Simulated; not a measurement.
Wanted: the native input for a run.

- Task: band structure
- Functional: LDA
- Potentials or basis: built-in PAW
- Cutoff: 420 eV (not typed: the program's choice for these potentials)
- k mesh: 7 × 7 × 7
- Occupations: fermi-dirac, width 0.05 eV
- Spin: no spin polarisation
- Hubbard terms: La f U = 2 eV
- Path: [["G", "X", "W", "K", "G", "L", "U", "W", "L", "K"], ["U", "X"]]
- Points for each segment of the path: 14
- Hubbard projectors: ortho-atomic (the default)
- Double counting: fll (the default)

LaTe:

```
CELL_PARAMETERS angstrom
0.00000 3.21800 3.21800
3.21800 0.00000 3.21800
3.21800 3.21800 0.00000
ATOMIC_POSITIONS crystal
La 0.00000 0.00000 0.00000
Te 0.50000 0.50000 0.50000
```

One way to write it, as run:

input.yaml

```yaml
crystal:
  lattice:
    - [0.0, 3.218, 3.218]
    - [3.218, 0.0, 3.218]
    - [3.218, 3.218, 0.0]
  atoms:
    - { symbol: La, position: [0.0, 0.0, 0.0] }
    - { symbol: Te, position: [0.5, 0.5, 0.5] }
hamiltonian:
  xc: lda
  pseudopotentials: { kind: paw }
  hubbard: { sites: [{ species: La, l: f, u_eff: 2.0 }] }
kpoints:
  mp_grid: { grid: [7, 7, 7] }
  band_path:
    path:
      - [[0.0, 0.0, 0.0], [0.5, 0.0, 0.5], [0.5, 0.25, 0.75], [0.375, 0.375, 0.75], [0.0, 0.0, 0.0], [0.5, 0.5, 0.5], [0.625, 0.25, 0.625], [0.5, 0.25, 0.75], [0.5, 0.5, 0.5], [0.375, 0.375, 0.75]]
      - [[0.625, 0.25, 0.625], [0.5, 0.0, 0.5]]
    npoints: 14
scf:
  occupations: { method: fermi_dirac, width: 0.05 }
  n_extra_bands: 6
output:
  forces: true
  stress: true
  eigenvalues: true
  fatbands: false
  write_density: true
  write_potential: true
  elf: true
  volumetric_format: npy
```

Potentials or basis: built-in PAW.

The run is started by

```console
$ dft run input.yaml --threads 2 --pin off --max-ram 5632MiB --backend cpu --events-out ev --progress --plain --runs-dir out
```

It gave:

```yaml
Pressure: -2.3 GPa
Band_gap_on_the_k_mesh: none (metal or under the smearing width)
```

Caveat: the magnetic or orbital state may not be the lowest; spin-orbit coupling is left out, which moves the levels of the heavy elements; U without spin polarisation on a metal has little footing; the PAW data sets come from PBE, with cores solved anew for the run's functional, which leaves a small shift of forces and pressure; the U is typed as a test and isn't derived for this compound.

Run time: 3.5 s on 2 threads of Arm Neoverse V2, with other jobs on the host, peak memory 0.45 GiB.
